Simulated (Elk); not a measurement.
# AlCo: a single-point run

The task is a single-point run on AlCo.

Method: DFT, LDA (Perdew-Wang), all-electron APW+lo, Dirac cores, scalar-relativistic bands; ground state, in Elk 11.2.3 (patched build).

**1. The starting structure**

Symmetry: Pm-3m, No. 221, cubic system. Conventional cell: a = 2.819 Å, b = 2.819 Å, c = 2.819 Å, α = 90.00°, β = 90.00°, γ = 90.00°. Al (site symmetry m-3m) is surrounded by 8 Co at 2.44 Å. Co (site symmetry m-3m) is surrounded by 8 Al at 2.44 Å.

Coordinates:

```cif
data_structure
_symmetry_space_group_name_H-M 'P 1'
_symmetry_Int_Tables_number 1
_cell_length_a 2.8194
_cell_length_b 2.8194
_cell_length_c 2.8194
_cell_angle_alpha 90.000
_cell_angle_beta 90.000
_cell_angle_gamma 90.000
_cell_volume 22.41
loop_
_atom_site_label
_atom_site_type_symbol
_atom_site_fract_x
_atom_site_fract_y
_atom_site_fract_z
_atom_site_occupancy
Al1 Al 0.00000 0.00000 0.00000 1
Co1 Co 0.50000 0.50000 0.50000 1
```

**2. Running it**

Contents of elk.in:

```
tasks
  0

xctype
  3

rgkmax
  7.5

gmaxvr
  14.0

lmaxapw
  9

lmaxo
  7

lmaxi
  2

nrmtscf
  1.5

lradstp
  4

nempty
  5

epspot
  1e-06

epsengy
  0.0001

maxscl
  60

swidth
  0.001

sppath
  './'

avec
  5.32789990179 0.00000000000 0.00000000000
  0.00000000000 5.32789990179 0.00000000000
  0.00000000000 0.00000000000 5.32789990179

atoms
  2
  'al_paw.in'
  1
  0.000000000000 0.000000000000 0.000000000000   0.000 0.000 0.000
  'Co.in'
  1
  0.500000000000 0.500000000000 0.500000000000   0.000 0.000 0.000

ngridk
  10 10 10
```

Run with:

```console
OMP_NUM_THREADS=1 elk
```

The log of the run:

```text
┌─────────────────────────────────┐
│ Elk code version 11.2.3 started │
└─────────────────────────────────┘

Error(readspecies): error opening species file ./al_paw.in
```

It took 0.01 s on 1 thread of Arm Neoverse V1, shared host; peak memory 0.04 GiB.

**3. What went wrong**

Nothing was computed: the input was turned down at the start. The line that matters: «Error(readspecies): error opening species file ./al_paw.in  »

A file that the input names isn't there.

As a rule, give the right file name.

**4. Second try**

elk.in, as its differences from that of step 2:

```diff
@@ -37,3 +37,3 @@
 maxscl
-  60
+  150
 
@@ -52,3 +52,3 @@
   2
-  'al_paw.in'
+  'Al.in'
   1
```

Run with:

```console
OMP_NUM_THREADS=1 elk
```

From the output:

```text
┌─────────────────────────┐
│ Elk code version 11.2.3 │
└─────────────────────────┘

All units are atomic (Hartree, Bohr, etc.)

┌─────────────────────────────────────────────────┐
│ Ground-state run starting from atomic densities │
└─────────────────────────────────────────────────┘

Lattice vectors :
   5.327899902       0.000000000       0.000000000
   0.000000000       5.327899902       0.000000000
   0.000000000       0.000000000       5.327899902

Reciprocal lattice vectors :
   1.179298677       0.000000000       0.000000000
   0.000000000       1.179298677       0.000000000
   0.000000000       0.000000000       1.179298677

Unit cell volume      :    151.2405231
Brillouin zone volume :    1.640104176

Muffin-tin inner radius fraction :   0.1000000000E-01

Nuclei treated as point charges

Species : 1 (Al)
 parameters loaded from : Al.in
 name : aluminium
 nuclear charge    :   -13.00000000
 electronic charge :    13.00000000
 atomic mass :    49184.33496
[... 156 lines left out ...]
 electron entropic           :    -0.43961819854206E-04
 total energy                :     -1633.1194867469

Density of states at Fermi energy :    10.82815474
 (states/Hartree/unit cell)

Estimated indirect band gap :   0.4503845949E-02
 from k-point 35 to k-point 18
Estimated direct band gap   :   0.1659139970E-01
 at k-point 49

Charges :
 core                        :    16.00000000
 valence                     :    24.00000000
 interstitial                :    2.882532942
 muffin-tins (core leakage)
  species : 1 (Al)
   atom 1                    :    11.09600036     (  0.1247410261E-02)
  species : 2 (Co)
   atom 1                    :    26.02146670     (  0.1360809028E-02)
 total in muffin-tins        :    37.11746706
 total calculated charge     :    39.99716807
 total charge                :    40.00000000
 error                       :   0.2831928975E-02

┌──────────────────────────────┐
│ Self-consistent loop stopped │
└──────────────────────────────┘

Warning : core states of species 1 leak from the muffin-tin :   0.1247410261E-02

Warning : core states of species 2 leak from the muffin-tin :   0.1360809028E-02

Wrote STATE.OUT
```

Run time: 11 s. Hardware: 1 thread of Arm Neoverse V1, shared host; peak memory 0.05 GiB.

**5. What came out**

| quantity | value |
| --- | --- |
| first try | refused |
| cause | file not found |
| second try | converged, 15 SCF cycles |
| total energy | -44439.4447 eV |

In words: The second try converges in 15 SCF cycles.
